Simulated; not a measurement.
# MoSe2 (R3m): convergence test of the k-point mesh

A script is to give a convergence test of the k-point mesh; the system is MoSe2 (R3m).

Computed with an electronic-structure code through its Python package. Level of theory: DFT PBEsol+D4, plane waves, PAW.

**1. Starting point**

It takes space group R3m (No. 160, trigonal). Conventional cell: a = 3.292 Å, b = 3.292 Å, c = 19.392 Å, α = 90.00°, β = 90.00°, γ = 120.00°. Mo (site symmetry 3m) is surrounded by 6 Se at 2.49 Å. Around Se (site symmetry 3m) lie 3 Mo at 2.49 Å.

The script holds or builds the structure itself.

**2. Script**

Input file mose2_kconv.py:

```python
'''k-point test for MoSe2.'''

import csv

import dft as az
from pymatgen.core import Lattice, Structure
from pymatgen.io.ase import AseAtomsAdaptor

FILLING = 'cold'
SIGMA = 0.05
XC = 'pbesol'
VDW = 'D4'
CUTOFF = 550
TOLERANCE = 1e-10

pmg_structure = Structure(
    Lattice([[1.646, 0.950319, 6.464], [-1.646, 0.950319, 6.464], [0.0, -1.900637, 6.464]]),
    ['Mo', 'Se', 'Se'],
    [
        [0.3333, 0.3333, 0.3333],
        [0.749633, 0.749633, 0.749633],
        [0.5833, 0.5833, 0.5833],
    ],
)
system = az.Crystal.from_ase(AseAtomsAdaptor.get_atoms(pmg_structure))

model = system.calculation()
model = model.occupations(FILLING, width=SIGMA)
model = model.functional(XC, dispersion=VDW)
model = model.basis(CUTOFF)
model = model.scf(tolerance=TOLERANCE)

rows = []
for value in [(3, 3, 3), (4, 4, 4), (5, 5, 5), (6, 6, 6), (8, 8, 8), (10, 10, 10)]:
    summary = model.kpoints(*value).run(threads=1, backend='cpu').report
    rows.append((value, summary['free_energy_ev'] / len(summary['lattice']['sites']), summary['n_iterations'], summary['n_kpoints']))

with open('kconv.csv', 'w', newline='') as handle:
    writer = csv.writer(handle)
    writer.writerow(['mesh', 'F/atom (eV)', 'iterations', 'k-points'])
    writer.writerows([round(v, 5) if isinstance(v, float) else v for v in row] for row in rows)

# the last row is the reference
for row in rows[:-1]:
    shift = 1000 * (row[1] - rows[-1][1])
    print(f'{row[0]}: {shift:+.2f} meV/atom' + ('  (within 1 meV)' if abs(shift) < 1 else ''))
```

**3. The input behind the calls**

The package turns the script's settings into the engine's input (first run):

```yaml
crystal:
  lattice:
    - [1.646, 0.950319, 6.464]
    - [-1.646, 0.950319, 6.464]
    - [0.0, -1.900637, 6.464]
  atoms:
    - { symbol: Mo, position: [0.33330000000000004, 0.3333, 0.3333] }
    - { symbol: Se, position: [0.7496330000000001, 0.749633, 0.749633] }
    - { symbol: Se, position: [0.5833, 0.5833000000000002, 0.5833] }
basis:
  ecutwfc: 550.0
kpoints:
  mp_grid:
    grid: [3, 3, 3]
hamiltonian:
  xc: pbesol
  dispersion: d4
scf:
  convergence:
    dr2_threshold: 1.0e-10
  occupations:
    method: cold
    width: 0.05
```

**4. Running it**

Command:

```console
> python mose2_kconv.py
```

The program printed:

```text
(3, 3, 3): -17.86 meV/atom
(4, 4, 4): -19.71 meV/atom
(5, 5, 5): -0.08 meV/atom  (within 1 meV)
(6, 6, 6): +0.14 meV/atom  (within 1 meV)
(8, 8, 8): +0.11 meV/atom  (within 1 meV)
```

Wall time 48 s (1 thread of Arm Neoverse V2, shared host); peak memory 0.59 GiB.

kconv.csv, as written:

```csv
mesh,F/atom (eV),iterations,k-points
"(3, 3, 3)",-5249.62102,11,6
"(4, 4, 4)",-5249.62287,10,13
"(5, 5, 5)",-5249.60323,10,19
"(6, 6, 6)",-5249.60301,10,32
"(8, 8, 8)",-5249.60305,10,65
"(10, 10, 10)",-5249.60315,10,116
```

**5. What changed from run to run**

The engine's inputs for some of the other runs:

Run 3, against run 1:

```diff
@@ -14 +14 @@
-    grid: [3, 3, 3]
+    grid: [5, 5, 5]
```

Run 4, against run 1:

```diff
@@ -14 +14 @@
-    grid: [3, 3, 3]
+    grid: [6, 6, 6]
```

Run 6, against run 1:

```diff
@@ -14 +14 @@
-    grid: [3, 3, 3]
+    grid: [10, 10, 10]
```

**6. The runs side by side**

From the records of these 6 runs:

| run | k mesh | energy from run 6 (meV/atom) | SCF cycles | CPU time (s) |
| --- | --- | --- | --- | --- |
| 1 | [3, 3, 3] | -17.86 | 11 | 1.5 |
| 2 | [4, 4, 4] | -19.71 | 10 | 2.4 |
| 3 | [5, 5, 5] | -0.08 | 10 | 3.7 |
| 4 | [6, 6, 6] | 0.14 | 10 | 5.8 |
| 5 | [8, 8, 8] | 0.11 | 10 | 12 |
| 6 | [10, 10, 10] | 0.00 | 10 | 21 |

**7. What came out**

| quantity | value |
| --- | --- |
| runs compared | 6 |
| last run but one, from the last | +0.11 meV/atom |
| within 5 meV/atom of the last run from | [5, 5, 5] |

**Reading.** From 5×5×5 on it stays within 1 meV an atom of the value at 10×10×10; the first row (3×3×3) is off by 17.9 meV and the last but one by 0.11 meV. It goes up and down, since the sum over k-points isn't variational. Shifts are counted from the finest mesh, which is itself no proven limit.
